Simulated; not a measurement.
# Sc2C under changes of volume

One of the cells (18.117 Å³/atom); the others are scaled copies at fixed shape and fractional positions:

```
CELL_PARAMETERS angstrom
3.33284 0.00000 0.00000
-1.66642 2.88632 0.00000
0.00000 0.00000 5.64987
ATOMIC_POSITIONS crystal
Sc 0.33333 0.66667 0.28244
Sc 0.66667 0.33333 0.71756
C 0.00000 0.00000 0.50000
```

The cell comes from a database or a generator and needn't be the stable form of this composition.

- Program: an electronic-structure code
- Functional: r2SCAN
- Dispersion: D4
- Potentials or basis: all-electron LAPW, Dirac moment of small components
- Cutoff: 273 eV (chosen from the basis error)
- Basis error allowed: 0.001 eV/atom
- k mesh: 9 × 9 × 5
- Occupations: tetrahedron
- Spin: collinear spin, ferromagnetic start
- Starting moments: [0.5, 0.5, 0.0] μB

```csv
volume (Å³/atom),energy over the lowest point (meV/atom),pressure (GPa),largest force (eV/Å)
17.030,15.08,6.0,0.592
17.392,4.63,3.3,0.364
17.754,0.00,0.9,0.155
18.117,0.66,-1.3,0.039
18.479,6.12,-3.4,0.219
18.841,?,?,?
19.204,29.78,-6.9,0.541
```

Question: What does the run at 18.841 Å³/atom give?

Answer: Energy over the lowest point 15.97 meV/atom; pressure -5.2 GPa; largest force 0.386 eV/Å.

Worked out: A Birch-Murnaghan fit of order 3 (a polynomial in V^(-2/3)) to the other rows has its minimum at 17.89 Å³/atom with B0 = V·E''(V) = 111 GPa and B' = 3.7 at fixed shape and positions, which overstates the stiffness. It gives 15.95 meV/atom at 18.841 Å³/atom, against the run's 15.97, and -dE/dV = -5.3 GPa, against -5.2.

Energies are extrapolated to zero smearing.

Caveats: with tetrahedron occupations forces and stress needn't match the slope of the energy.

Cost: 7 timed runs behind this (r2SCAN+D4 single point; inputs of 3 atoms) needed 43 to 48 s of wall time each (median 47 s), on 2 threads of Arm Neoverse V1. Launch command: `dft run input.yaml --threads 2 --pin off --max-ram 6144MiB --backend cpu --events-out ev --progress --plain --runs-dir out`. The hosts were shared, and the program was a development build.
